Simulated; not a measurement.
# Fe3S4: a trial structure relaxed, part 2 of 3

Where does Fe3S4 go from the start given, structure reported for this formula (R-3m, No. 166)?

DFT PBE, scalar-relativistic, plane waves, PAW. Earlier steps stand in the parts before.

### Step 3. Rough relaxation on the coarse mesh

input.yaml reads:

```yaml
crystal:
  lattice:
    - [1.7350004003, 1.0017029482, 11.5]
    - [-1.7350004003, 1.0017029482, 11.5]
    - [0.0, -2.0034058963, 11.5]
  atoms:
    - { symbol: Fe, position: [0.5, 0.5, 0.5], spin: 2.82 }
    - { symbol: Fe, position: [0.4171, 0.4171, 0.4171], spin: 2.36 }
    - { symbol: Fe, position: [0.5829, 0.5829, 0.5829], spin: 2.36 }
    - { symbol: S, position: [0.2888, 0.2888, 0.2888] }
    - { symbol: S, position: [0.7112, 0.7112, 0.7112] }
    - { symbol: S, position: [0.127, 0.127, 0.127] }
    - { symbol: S, position: [0.873, 0.873, 0.873] }
basis:
  ecutwfc: 420
kpoints:
  mp_grid: { grid: [6, 6, 6] }
hamiltonian:
  xc: pbe
scf:
  occupations: { method: gaussian, width: 0.1 }
  lower_state_search: "off"
output:
  forces: true
  stress: true
  eigenvalues: true
  populations: true
magnetization:
  spin_polarized: true
relax:
  adjacent_minimum: "off"
  f_tol: 0.04
  max_steps: 70
  cell: { stress_tol: 0.4 }
```

Run with:

```bash
$ dft run input.yaml --threads 4 --pin off --max-ram 10240MiB --backend cpu --events-out ev --progress --plain --runs-dir out
```

Standard output:

```text
Warning: RAYON_NUM_THREADS=4 ignored (pool sized by the plan → 4); use --threads N
basis.fft_grid_basis auto: the FFT boxes are laid along the combinations [[1, 0, -1], [0, 1, -1], [0, 0, 1]] of the cell's own vectors, 3.470, 3.470 and 11.673 Å long. The dense box has 24×24×80 points. Along the cell's own vectors, as sized, it would have 80×80×80, 11.11 times as many. Of the 12 symmetry operations that the crystal satisfies within crystal.symmetry.tolerance (time reversal apart; of a slab, those that keep its plane) the dense box along the cell's own vectors carries 12, and the one as laid loses 8 of those. basis.fft_grid_basis: typed keeps the cell's own vectors: state it where this run's energies or levels are differenced outside the engine with another run's, or held beside a run that keeps those vectors.
Engine: dft, x86_64-unknown-linux-gnu
Pseudopotentials: kind: paw
Pseudopotential: Fe, paw, valence charge 16, recommended cutoff 420 eV (normal), Fe.paw
Pseudopotential: S, paw, valence charge 6, recommended cutoff 420 eV (normal), S.paw
Functional definition: PBE
  parameter kappa = 0.804
  parameter beta = 0.06672455060314922
  exchange = pbe_x(kappa = kappa, mu = beta*pi^2/3)
  correlation = pbe_c(beta = beta)
Crystal: 7 atoms, lattice volume = 119.919 Å³
Basis set: ecut = 420 eV, 2325 PW (Γ), FFT grids on a1−a3, a2−a3, a3, exchange–correlation on 48×48×160 points (8 copies of the dense FFT grid, shifted against one another)
Bands: 48, of which v1, the nominal top of the filled ones, is band 36 counted from 1 (35 counted from 0)
Symmetry: 12 space group operations
Space group: R-3m (ITA 166), of the structure as read, at distance tolerance 4.9e-5 Å
Magnetic group: BNS 166.97 (UNI 1327), of the structure as read, at distance tolerance 4.9e-5 Å
k-points: 32 of 216
Non-local potential: Fe, projectors of the file, l = 0: 3, l = 1: 2, l = 2: 3, l = 3: 1
Non-local potential: S, projectors of the file, l = 0: 2, l = 1: 2, l = 2: 2
PAW form: soft (Blöchl's): semilocal exchange-correlation on the pseudo side does not see the compensation charge
PAW one-centre angular grid: Fe, 590 points (default); XC on 64 Gauss nodes
PAW one-centre angular grid: S, 110 points (default); XC on 64 Gauss nodes
Initial density: superposition of atomic densities (chi_scale 0.1, normalization cell, long waves kept (reshape's long-wave potential 0.44 eV rms))
Starting moments: Σ|m| = 7.54 μB on 3 of 7 sites
Initial wavefunctions: pseudopotential atomic-orbital guess
Functional: x = pbe(κ = 0.804, μ = 0.2195149727645171), c = pbe(β = 0.06672455060314922)
SCF iter   1: F=—  HF=-17052.776819 eV  |F-HF|=—  |Δ(HF+E_count)|=         —  Δρ=1.10e-1 (↑3.42e-2 ↓1.10e-1)  dr2=5.97e1  dr2_m=2.53e0  M=4.981 μB ∫|m|=5.842 μB  β_m=0.30  ethr=3.10e-3  ⟨swp⟩=8.1  Hψ=12589  notcnv=0  defer=34
preconditioner: auto → Kerker (q_TF=auto, 2.506 Å⁻¹)  [metal: Δε(μ)=0.069 eV  Ē_g=7.609 eV  σ=0.100 eV  W_gap=0.34  n_scr=38 (ndim 8)  ℏωp=23.5 eV  f_vac=0.022  D(μ)=7.75/eV (n_scr^D=72)]
spin=Collinear: Kerker preconditioning applied to the charge; magnetization (m = ρ↑ − ρ↓) channel mixes plain (no charge-response kernel on spin).
SCF iter   2: F=—  HF=-17053.943613 eV  |F-HF|=—  |Δ(HF+E_count)|=    1.17e0  Δρ=1.36e-1 (↑1.11e-1 ↓1.36e-1)  dr2=9.82e1  dr2_m=1.55e0  M=5.397 μB ∫|m|=5.717 μB  β_m=0.30  ethr=3.10e-3  ⟨swp⟩=3.1  Hψ=6694  notcnv=0  defer=277
SCF iter   3: F=—  HF=-17052.791751 eV  |F-HF|=—  |Δ(HF+E_count)|=    1.15e0  Δρ=1.45e-1 (↑6.29e-2 ↓1.45e-1)  dr2=7.93e1  dr2_m=2.61e0  M=6.005 μB ∫|m|=6.583 μB  β_m=0.30  ethr=3.10e-3  ⟨swp⟩=3.2  Hψ=6868  notcnv=0  defer=232
SCF iter   4: F=—  HF=-17050.992442 eV  |F-HF|=—  |Δ(HF+E_count)|=    1.80e0  Δρ=2.57e-2 (↑1.76e-2 ↓2.57e-2)  dr2=5.72e0  dr2_m=9.31e-2  M=5.692 μB ∫|m|=6.341 μB  β_m=0.30  ethr=3.10e-3  ⟨swp⟩=2.1  Hψ=4611  notcnv=0  defer=259
SCF iter   5: F=—  HF=-17051.003041 eV  |F-HF|=—  |Δ(HF+E_count)|=   1.06e-2  Δρ=6.77e-2 (↑2.02e-2 ↓6.77e-2)  dr2=1.29e1  dr2_m=7.77e-1  M=5.933 μB ∫|m|=6.380 μB  β_m=0.30  ethr=3.10e-3  ⟨swp⟩=2.3  Hψ=4610  notcnv=0  defer=243
SCF iter   6: F=—  HF=-17050.783243 eV  |F-HF|=—  |Δ(HF+E_count)|=   2.20e-1  Δρ=1.19e-2 (↑1.19e-2 ↓1.17e-2)  dr2=2.13e-1  dr2_m=1.24e-1  M=6.257 μB ∫|m|=6.723 μB  β_m=1.00  ethr=3.10e-3  ⟨swp⟩=2.0  Hψ=3636  notcnv=0  defer=244
SCF iter   7: F=—  HF=-17050.772648 eV  |F-HF|=—  |Δ(HF+E_count)|=   1.06e-2  Δρ=1.27e-2 (↑3.84e-3 ↓1.27e-2)  dr2=3.38e-1  dr2_m=4.54e-2  M=6.417 μB ∫|m|=6.887 μB  β_m=0.30  ethr=2.96e-4  ⟨swp⟩=2.5  Hψ=4959  notcnv=0  defer=243
SCF iter   8: F=—  HF=-17050.821263 eV  |F-HF|=—  |Δ(HF+E_count)|=   4.86e-2  Δρ=2.37e-2 (↑9.38e-3 ↓2.37e-2)  dr2=2.34e0  dr2_m=7.22e-2  M=6.312 μB ∫|m|=6.856 μB  β_m=0.30  ethr=2.96e-4  ⟨swp⟩=2.0  Hψ=3898  notcnv=0  defer=243
SCF iter   9: F=—  HF=-17050.803367 eV  |F-HF|=—  |Δ(HF+E_count)|=   1.79e-2  Δρ=7.57e-3 (↑5.28e-3 ↓7.57e-3)  dr2=2.83e-2  dr2_m=4.08e-2  M=6.584 μB ∫|m|=7.019 μB  β_m=1.00  ethr=2.96e-4  ⟨swp⟩=2.0  Hψ=3546  notcnv=0  defer=243
SCF iter  10: F=—  HF=-17050.802788 eV  |F-HF|=—  |Δ(HF+E_count)|=   5.78e-4  Δρ=3.30e-3 (↑2.23e-3 ↓3.30e-3)  dr2=4.27e-3  dr2_m=6.82e-3  M=6.671 μB ∫|m|=7.090 μB  β_m=1.00  ethr=3.93e-5  ⟨swp⟩=2.6  Hψ=5097  notcnv=0  defer=243
SCF iter  11: F=—  HF=-17050.814846 eV  |F-HF|=—  |Δ(HF+E_count)|=   1.21e-2  Δρ=4.93e-3 (↑2.71e-3 ↓4.93e-3)  dr2=1.32e-1  dr2_m=2.29e-3  M=6.654 μB ∫|m|=7.099 μB  β_m=0.30  ethr=5.93e-6  ⟨swp⟩=2.0  Hψ=5165  notcnv=0  defer=243
Mixer restart at iter 11: flushing history
spin-set hold released at iteration 11 (site moments contracting): the magnetisation degrees of freedom join the quasi-Newton model from the next iteration; the mixer history was flushed
SCF iter  12: F=—  HF=-17050.849233 eV  |F-HF|=—  |Δ(HF+E_count)|=   3.44e-2  Δρ=2.08e-2 (↑6.46e-3 ↓2.08e-2)  dr2=1.39e0  dr2_m=6.42e-2  M=6.759 μB ∫|m|=7.136 μB  β_m=0.10  ethr=5.93e-6  ⟨swp⟩=2.0  Hψ=5494  notcnv=0  defer=243  recentre
SCF iter  13: F=—  HF=-17050.818957 eV  |F-HF|=—  |Δ(HF+E_count)|=   3.03e-2  Δρ=4.10e-3 (↑2.79e-3 ↓4.10e-3)  dr2=9.69e-2  dr2_m=1.77e-3  M=6.696 μB ∫|m|=7.131 μB  β_m=0.02  ethr=5.93e-6  ⟨swp⟩=2.0  Hψ=5630  notcnv=0  defer=243
SCF iter  14: F=—  HF=-17050.819991 eV  |F-HF|=—  |Δ(HF+E_count)|=   1.03e-3  Δρ=1.76e-3 (↑1.73e-3 ↓1.76e-3)  dr2=4.41e-3  dr2_m=2.72e-3  M=6.719 μB ∫|m|=7.142 μB  β_m=0.27  ethr=5.93e-6  ⟨swp⟩=1.2  Hψ=3345  notcnv=0  defer=243
SCF iter  15: F=—  HF=-17050.829904 eV  |F-HF|=—  |Δ(HF+E_count)|=   9.91e-3  Δρ=3.33e-3 (↑2.16e-3 ↓3.33e-3)  dr2=5.27e-3  dr2_m=7.87e-3  M=6.791 μB ∫|m|=7.202 μB  β_m=0.21  ethr=5.93e-6  ⟨swp⟩=1.8  Hψ=2956  notcnv=0  defer=243
SCF iter  16: F=—  HF=-17050.837413 eV  |F-HF|=—  |Δ(HF+E_count)|=   7.51e-3  Δρ=6.96e-3 (↑1.61e-3 ↓6.96e-3)  dr2=8.23e-2  dr2_m=1.73e-2  M=6.878 μB ∫|m|=7.267 μB  β_m=0.05  ethr=5.93e-6  ⟨swp⟩=2.0  Hψ=3671  notcnv=0  defer=243  recentre
SCF iter  17: F=—  HF=-17050.835803 eV  |F-HF|=—  |Δ(HF+E_count)|=   1.61e-3  Δρ=7.04e-3 (↑2.12e-3 ↓7.04e-3)  dr2=8.28e-2  dr2_m=1.94e-2  M=6.846 μB ∫|m|=7.240 μB  β_m=0.04  ethr=5.93e-6  ⟨swp⟩=1.0  Hψ=2901  notcnv=0  defer=243
SCF iter  18: F=—  HF=-17050.837333 eV  |F-HF|=—  |Δ(HF+E_count)|=   1.53e-3  Δρ=5.94e-3 (↑2.72e-3 ↓5.94e-3)  dr2=1.91e-2  dr2_m=1.89e-2  M=6.870 μB ∫|m|=7.266 μB  β_m=0.03  ethr=5.93e-6  ⟨swp⟩=2.0  Hψ=4603  notcnv=0  defer=243
SCF iter  19: F=—  HF=-17050.842072 eV  |F-HF|=—  |Δ(HF+E_count)|=   4.74e-3  Δρ=7.08e-3 (↑2.35e-3 ↓7.08e-3)  dr2=5.52e-2  dr2_m=2.18e-2  M=6.936 μB ∫|m|=7.323 μB  β_m=0.07  ethr=5.93e-6  ⟨swp⟩=1.8  Hψ=2985  notcnv=0  defer=243
SCF iter  20: F=—  HF=-17050.845055 eV  |F-HF|=—  |Δ(HF+E_count)|=   2.98e-3  Δρ=2.74e-3 (↑5.83e-4 ↓2.74e-3)  dr2=1.44e-2  dr2_m=2.21e-3  M=7.046 μB ∫|m|=7.440 μB  β_m=0.54  ethr=5.93e-6  ⟨swp⟩=2.0  Hψ=4811  notcnv=0  defer=243
SCF iter  21: F=—  HF=-17050.844739 eV  |F-HF|=—  |Δ(HF+E_count)|=   3.16e-4  Δρ=4.28e-4 (↑3.36e-4 ↓4.28e-4)  dr2=5.78e-4  dr2_m=3.18e-5  M=7.066 μB ∫|m|=7.467 μB  β_m=0.64  ethr=5.93e-6  ⟨swp⟩=1.6  Hψ=3456  notcnv=0  defer=243
SCF iter  22: F=—  HF=-17050.844770 eV  |F-HF|=—  |Δ(HF+E_count)|=   3.18e-5  Δρ=2.52e-4 (↑7.08e-5 ↓2.52e-4)  dr2=8.72e-5  dr2_m=2.03e-5  M=7.070 μB ∫|m|=7.470 μB  β_m=0.72  ethr=8.03e-7  ⟨swp⟩=2.1  Hψ=3525  notcnv=0  defer=240
SCF iter  23: F=—  HF=-17050.844790 eV  |F-HF|=—  |Δ(HF+E_count)|=   1.93e-5  Δρ=1.74e-4 (↑1.42e-4 ↓1.74e-4)  dr2=1.54e-4  dr2_m=2.79e-6  M=7.069 μB ∫|m|=7.470 μB  β_m=0.72  ethr=1.21e-7  ⟨swp⟩=2.1  Hψ=3920  notcnv=0  defer=240
SCF iter  24: F=—  HF=-17050.844790 eV  |F-HF|=—  |Δ(HF+E_count)|=   1.28e-7  Δρ=1.61e-4 (↑3.04e-5 ↓1.61e-4)  dr2=4.38e-5  dr2_m=7.27e-6  M=7.072 μB ∫|m|=7.474 μB  β_m=0.86  ethr=1.21e-7  ⟨swp⟩=1.5  Hψ=2903  notcnv=0  defer=240
SCF iter  25: F=—  HF=-17050.844791 eV  |F-HF|=—  |Δ(HF+E_count)|=   9.02e-7  Δρ=9.06e-5 (↑3.33e-5 ↓9.06e-5)  dr2=8.22e-6  dr2_m=3.77e-6  M=7.075 μB ∫|m|=7.476 μB  β_m=0.93  ethr=6.09e-8  ⟨swp⟩=1.0  Hψ=2831  notcnv=0  defer=240
SCF iter  26: F=—  HF=-17050.844793 eV  |F-HF|=—  |Δ(HF+E_count)|=   2.66e-6  Δρ=1.78e-4 (↑3.88e-5 ↓1.78e-4)  dr2=8.77e-5  dr2_m=5.76e-6  M=7.077 μB ∫|m|=7.478 μB  β_m=0.93  ethr=1.14e-8  ⟨swp⟩=2.1  Hψ=3626  notcnv=0  defer=240
SCF iter  27: F=—  HF=-17050.844794 eV  |F-HF|=—  |Δ(HF+E_count)|=   1.10e-6  Δρ=1.99e-4 (↑6.54e-5 ↓1.99e-4)  dr2=1.29e-4  dr2_m=5.38e-6  M=7.079 μB ∫|m|=7.480 μB  β_m=0.67  ethr=1.14e-8  ⟨swp⟩=1.5  Hψ=2915  notcnv=0  defer=240
SCF iter  28: F=—  HF=-17050.844793 eV  |F-HF|=—  |Δ(HF+E_count)|=   1.48e-6  Δρ=1.08e-4 (↑2.80e-5 ↓1.08e-4)  dr2=3.66e-5  dr2_m=2.13e-6  M=7.082 μB ∫|m|=7.482 μB  β_m=0.48  ethr=1.14e-8  ⟨swp⟩=2.0  Hψ=4762  notcnv=0  defer=240
SCF iter  29: F=—  HF=-17050.844792 eV  |F-HF|=—  |Δ(HF+E_count)|=   9.87e-7  Δρ=4.28e-5 (↑1.17e-5 ↓4.28e-5)  dr2=6.15e-6  dr2_m=3.22e-7  M=7.081 μB ∫|m|=7.481 μB  β_m=0.41  ethr=1.14e-8  ⟨swp⟩=1.2  Hψ=2903  notcnv=0  defer=240
SCF iter  30: F=—  HF=-17050.844792 eV  |F-HF|=—  |Δ(HF+E_count)|=   1.75e-7  Δρ=1.08e-5 (↑3.76e-6 ↓1.08e-5)  dr2=5.23e-7  dr2_m=1.68e-8  M=7.081 μB ∫|m|=7.481 μB  β_m=0.41  ethr=8.55e-9  ⟨swp⟩=1.0  Hψ=2831  notcnv=0  defer=240
SCF iter  31: F=—  HF=-17050.844792 eV  |F-HF|=—  |Δ(HF+E_count)|=   1.50e-9  Δρ=4.59e-6 (↑2.03e-6 ↓4.59e-6)  dr2=1.16e-7  dr2_m=2.30e-9  M=7.081 μB ∫|m|=7.481 μB  β_m=0.46  ethr=7.26e-10  ⟨swp⟩=1.0  Hψ=2831  notcnv=0  defer=240
SCF iter  32: F=-17050.844792 eV  HF=-17050.844792 eV  |F-HF|=4.62e-8  |Δ(HF+E_count)|=   3.65e-9  Δρ=3.37e-6 (↑8.19e-7 ↓3.37e-6)  dr2=4.93e-8  dr2_m=1.97e-9  M=7.081 μB ∫|m|=7.481 μB  ethr=1.39e-10  ⟨swp⟩=11.2  Hψ=10879  notcnv=0
SCF 1 converged in 32 iterations: F = -17050.844792 eV  dr2 = 4.93e-8
relax step   1: F+E_penalty+E_count = -17050.84479172 eV  Δ(F+E_penalty+E_count) = +0.000e0 eV  max|allowed force component| = 1.554e0 eV/Å  Δτ_max = 0.0000 Å  P = -9.997 GPa  Ω = 119.919 Å³  (32 SCF iters, dr2 threshold 1.00e-7 eV, accepted)
[... from here on, the SCF cycles and remarks between the steps are left out ...]
relax step   2: F+E_penalty+E_count = -17051.57331535 eV  Δ(F+E_penalty+E_count) = -7.285e-1 eV  max|allowed force component| = 1.059e0 eV/Å  Δτ_max = 0.0913 Å  P = -5.961 GPa  Ω = 113.230 Å³  energy of the carried Pulay correction = +1.245e-3 eV  (16 SCF iters, dr2 threshold 7.00e-7 eV, accepted)
relax step   3: F+E_penalty+E_count = -17051.48469931 eV  Δ(F+E_penalty+E_count) = +8.862e-2 eV  max|allowed force component| = 1.309e0 eV/Å  Δτ_max = 0.1943 Å  P = +7.614 GPa  Ω = 106.064 Å³  energy of the carried Pulay correction = +2.661e-3 eV  (20 SCF iters, dr2 threshold 7.00e-7 eV, rejected (line search))
relax step   4: F+E_penalty+E_count = -17051.77403948 eV  Δ(F+E_penalty+E_count) = -2.007e-1 eV  max|allowed force component| = 5.743e-2 eV/Å  Δτ_max = 0.0937 Å  P = -0.792 GPa  Ω = 110.090 Å³  energy of the carried Pulay correction = +1.855e-3 eV  (22 SCF iters, accepted)
relax step   5: F+E_penalty+E_count = -17051.78063484 eV  Δ(F+E_penalty+E_count) = -6.595e-3 eV  max|allowed force component| = 4.079e-2 eV/Å  Δτ_max = 0.0175 Å  P = +0.250 GPa  Ω = 109.617 Å³  energy of the carried Pulay correction = +1.948e-3 eV  (11 SCF iters, dr2 threshold 7.00e-7 eV, accepted)
relax step   6: F+E_penalty+E_count = -17051.78178116 eV  Δ(F+E_penalty+E_count) = -1.146e-3 eV  max|allowed force component| = 1.911e-2 eV/Å  Δτ_max = 0.0176 Å  P = +0.226 GPa  Ω = 110.171 Å³  energy of the carried Pulay correction = +1.839e-3 eV  (13 SCF iters, dr2 threshold 5.38e-7 eV, accepted)
relax step   7: F+E_penalty+E_count = -17051.78261427 eV  Δ(F+E_penalty+E_count) = -8.331e-4 eV  max|allowed force component| = 1.191e-2 eV/Å  Δτ_max = 0.0387 Å  P = +0.047 GPa  Ω = 111.511 Å³  energy of the carried Pulay correction = +1.577e-3 eV  (18 SCF iters, accepted)
relax step   8: F+E_penalty+E_count = -17051.78078734 eV  Δ(F+E_penalty+E_count) = +1.827e-3 eV  max|allowed force component| = 1.192e-2 eV/Å  Δτ_max = 0.0000 Å  P = +0.064 GPa  Ω = 111.511 Å³  stress off target by 8.77e-2 GPa  SCF on the basis re-selected at this cell (its energy is not comparable with the rows above)  (10 SCF iters)
basis re-selected at this cell: Δ(F+E_penalty+E_count) = +1.827e-3 eV, ΔP = +0.017 GPa vs the last step (what re-selecting the basis moved, of the pressure what is left beyond the Pulay correction that the steps carried, after the strain that the cell walked since its last selection, with what the two solves' SCF thresholds leave and, on support functions, any second-order correction that the steps lacked; it is no measure of the basis error at this ecutwfc). The dense FFT grid was sized anew with the basis: this SCF ran on 24×24×81 points, the steps before it on 24×24×80, so part of this shift can come from that change (see relax.cell in the input reference). This SCF's stress stands 8.77e-2 GPa from its target on what of the cell is left free (relax.cell.stress_tol is 4.00e-1 GPa) and its largest allowed force component is 1.19e-2 eV/Å (relax.f_tol is 4.00e-2 eV/Å): within both
SCF converged after 10 iterations
Magnetization: 5.6138 μB (38.8069 up, 33.1931 down)
Absolute magnetization: 5.7947 μB (∫|ρ↑−ρ↓|, with the PAW one-centre terms)
Spin contamination: 0.1223 ħ² per cell (⟨S²⟩ above its minimum at these occupations)
Per-site moments (μB) at R_I (Å): [(2.7773600170699515, 0.9929059797176271), (1.1761653388473126, 0.9250282185354074), (1.1761653388473126, 0.9250282185354081), (0.013407852726400783, 0.9250282185354081), (0.013407852726401192, 0.9250282185354074), (0.10085032063808516, 0.9783795679984311), (0.10085032063808481, 0.9783795679984303)]
Free energy (F): -17051.780787 eV
Harris-Foulkes:  -17051.780787 eV  (|F-HF|=3.86e-9)
Internal energy: -17051.746178 eV  (E = F + TS)
E sigma→0 (E₀):  -17051.763482 eV
Entropy (-TS):   -0.034610 eV (-4.944 meV/atom)
Fermi energy:    10.445203 eV
--- Per-component energies (eV) ---
  E_band       = -969.992498
  E_kinetic    = 1481.630957
  E_local      = -13401.528970  (includes V_loc(G=0)·N_el)
  E_nonlocal   = 775.647503
  E_hartree    = 5948.842768
  E_xc         = -741.738171
  E_vxc        = -804.985275  (∫ρ·V_xc dr)
  E_paw        = -6501.830673  (= ΣΔE_a)
  E_vpaw       = -918.447296  (= ΣTr[D̂ρ^β])
  E_aug_tail   = 0.002704  (compensation charges beyond the density's cutoff)
  E_ewald      = -4612.772297
  E_smearing   = -0.034610  (= −TS)
  E_closure    = -0.000000  (closes the sum)
  Σ components = -17051.780787   (vs F -17051.780787, Δ=0.00e0)
--- Forces (eV/Å), atoms counted from 1 ---
  atom   1  Fe     0.00000000     0.00000000     0.00000000
  atom   2  Fe     0.00000000    -0.00000000    -0.00621639
  atom   3  Fe     0.00000000     0.00000000     0.00621639
  atom   4  S      0.00000000    -0.00000000    -0.01192229
  atom   5  S      0.00000000     0.00000000     0.01192229
  atom   6  S      0.00000000    -0.00000000    -0.00717495
  atom   7  S      0.00000000     0.00000000     0.00717495
  max |Σ_I F_I| component: 2.53e-19 eV/Å
--- Stress (GPa, compression-positive) ---
        0.087739       0.000000       0.000000
        0.000000       0.087739      -0.000000
        0.000000      -0.000000       0.015287
  P = ⅓ Tr σ = 0.0636 GPa (0.636 kbar)
--- Band table (eV; the first three rows and the last of 64) ---
  k-point 0 ↑: bands = ["-78.5594", "-77.3793", "-77.3793", "-44.6281", "-44.6248", "-44.6248", "-43.6005", "-43.6001", "-43.3774", "-43.3774", "-43.3774", "-43.3774", "-5.4439", "-4.8291", "-3.3604", "-2.9928", "2.9645", "4.8232", "5.6062", "5.6062", "5.9718", "6.2895", "6.2895", "6.9192", "6.9192", "7.5373", "7.5373", "8.0984", "8.4733", "8.4862", "8.4862", "8.6331", "8.6331", "9.2239", "9.4708", "9.4708", "9.6948", "10.5335", "10.5335", "12.3993", "12.3993", "12.5708", "12.5708", "15.2351", "15.6477", "16.6756", "17.9704", "17.9804"]
[... 3 lines left out ...]
--- Relaxed structure (7 steps of the walk, 6 accepted, 1 SCFs on fresh bases) ---
  F+E_penalty+E_count = -17051.78078734 eV   max|allowed force component| = 1.192e-2 eV/Å   (the final SCF, on the basis selected at the relaxed cell)
  cell:  # Å, volume = 111.5106 Å³
    - [1.646867584802453, 0.9508194434225674, 11.868837195963907]
    - [-1.646867584802453, 0.9508194434225674, 11.868837195963907]
    - [-4.0085658738640645e-33, -1.9016388867935312, 11.868837195968041]
  atoms:
    - { symbol: Fe, position: [0.49999999999999994, 0.49999999999999994, 0.49999999999999983] }
    - { symbol: Fe, position: [0.4187453652907772, 0.4187453652907772, 0.4187453652907772] }
    - { symbol: Fe, position: [0.5812546347092227, 0.5812546347092227, 0.5812546347092226] }
    - { symbol: S, position: [0.28130015259252983, 0.28130015259252983, 0.2813001525925297] }
    - { symbol: S, position: [0.7186998474074702, 0.7186998474074702, 0.7186998474074702] }
    - { symbol: S, position: [0.12522253565863528, 0.12522253565863528, 0.12522253565863525] }
    - { symbol: S, position: [0.8747774643413646, 0.8747774643413646, 0.8747774643413645] }
--- Löwdin populations: 7 sites ---
  site symbol       q [e]    m [muB]
     0     Fe     15.3108     2.7863
     1     Fe     15.4894     1.2131
     2     Fe     15.4894     1.2131
     3      S      6.1386     0.0400
     4      S      6.1386     0.0400
     5      S      6.3887     0.1907
     6      S      6.3887     0.1907
  spilling = 0.009109 (of n_electrons = 72.000000)
```

Wall time 48 s (4 threads of Intel Xeon 6975P-C (Granite Rapids), shared host); peak memory 0.72 GiB.

Step by step:

| step | energy from step 1 (eV/cell) | largest force component (eV/Å) | pressure (GPa) | volume (Å³) |
| --- | --- | --- | --- | --- |
| 1 | 0.0000 | 1.5544 | -10.00 | 119.92 |
| 2 | -0.7285 | 1.0593 | -5.96 | 113.23 |
| 3 | -0.6399 | 1.3089 | 7.61 | 106.06 |
| 4 | -0.9292 | 0.0574 | -0.79 | 110.09 |
| 5 | -0.9358 | 0.0408 | 0.25 | 109.62 |
| 6 | -0.9370 | 0.0191 | 0.23 | 110.17 |
| 7 | -0.9378 | 0.0119 | 0.05 | 111.51 |
| 8 | -0.9360 | 0.0119 | 0.06 | 111.51 |

Step 1 is the start. Step 8 repeats the geometry before it on a plane-wave basis chosen anew for that cell, so its energy need not be comparable with the rows above. Step 3 was tried and not accepted.

Lengths and angles in the start's conventional setting:

|  | before | after | change |
| --- | --- | --- | --- |
| a (Å) | 3.470 | 3.294 | -5.1 % |
| b (Å) | 3.470 | 3.294 | -5.1 % |
| c (Å) | 34.500 | 35.607 | +3.2 % |
| volume (Å³/atom) | 17.13 | 15.93 | -7.0 % |
| shortest distance (Å) | 2.418 | 2.242 | -7.3 % |
| space group (0.01 Å) | R-3m | R-3m | same |

The run keeps the 12 symmetry operations of the start, so it could not have lowered the symmetry.

Per atom:

| atom | moment in the atom's sphere (μB) | Löwdin electrons |
| --- | --- | --- |
| Fe1 | 2.78 | 15.31 |
| Fe2 | 1.18 | 15.49 |
| Fe3 | 1.18 | 15.49 |
| S4 | 0.01 | 6.14 |
| S5 | 0.01 | 6.14 |
| S6 | 0.10 | 6.39 |
| S7 | 0.10 | 6.39 |

The Löwdin counts miss 0.66 of the 72 electrons, which the atomic orbitals do not span, so they are no charges.

[end of part 2 of 3]
